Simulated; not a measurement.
**Cu$_{2}$Se under pressure: fit and missing row**

Cu$_{2}$Se, F-43m, a = 5.691 Å. The structure is a COD entry; whether it is the stable form wasn't checked. The program: PBEsol, PAW, 420 eV, Γ-centred 12×12×12 mesh on 3 atoms, Gaussian smearing 0.10 eV; no spin polarisation. Cell and atoms are relaxed at each pressure, and no other structure is tried, so the rows at high pressure may lie past a change of phase.

```tsv
V (Å³/atom)	P (GPa)
12.310	40.00
13.409	20.00
14.208	10.00
14.718	5.05
15.084	2.04
15.362	0.03
?	-1.94
```

Problem. Take V0 = 15.362 Å³/atom, count pressures from its P0 = 0.03 GPa, fit the third-order Birch–Murnaghan form to the other rows, and predict the missing volume.

Solution. With the Eulerian strain f = ½[(V0/V)^(2/3) − 1] and y = (P − P0)/[3f(1 + 2f)^(5/2)], the form is the line y = B0 + 1.5 B0 (B0′ − 4) f. Rows (f, y): 0.07956, 115.8; 0.04744, 111.9; 0.02672, 109.2; 0.01448, 107.6; 0.00612, 106.2. Means f = 0.03486, y = 110.14; Σ(Δf)² = 0.003464, ΣΔfΔy = 0.4478; the slope is their ratio. y = 105.6 + 129.3 f GPa, so B0 = 105.6 GPa and B0′ = 4 + 2 × (129.3)/(3 × 105.6) = 4.82. P = -1.94 GPa is met at f = -0.00648 (y = 104.76), so V = V0 (1 + 2f)^(−3/2) = 15.665 Å³/atom. The run gave 15.664 Å³/atom, so the fit is 0.001 Å³/atom too high, within the rms miss on the fitted rows (0.001 Å³/atom).

The mesh isn't the same in all rows (12×12×12, 14×14×14).

Timing: 7 of the runs behind this (inputs of 3 atoms) needed 32 to 81 s of wall time each (median 51 s), on one thread (processor not recorded). For example: PBEsol cell relaxation, 81 s. The program was a development build.
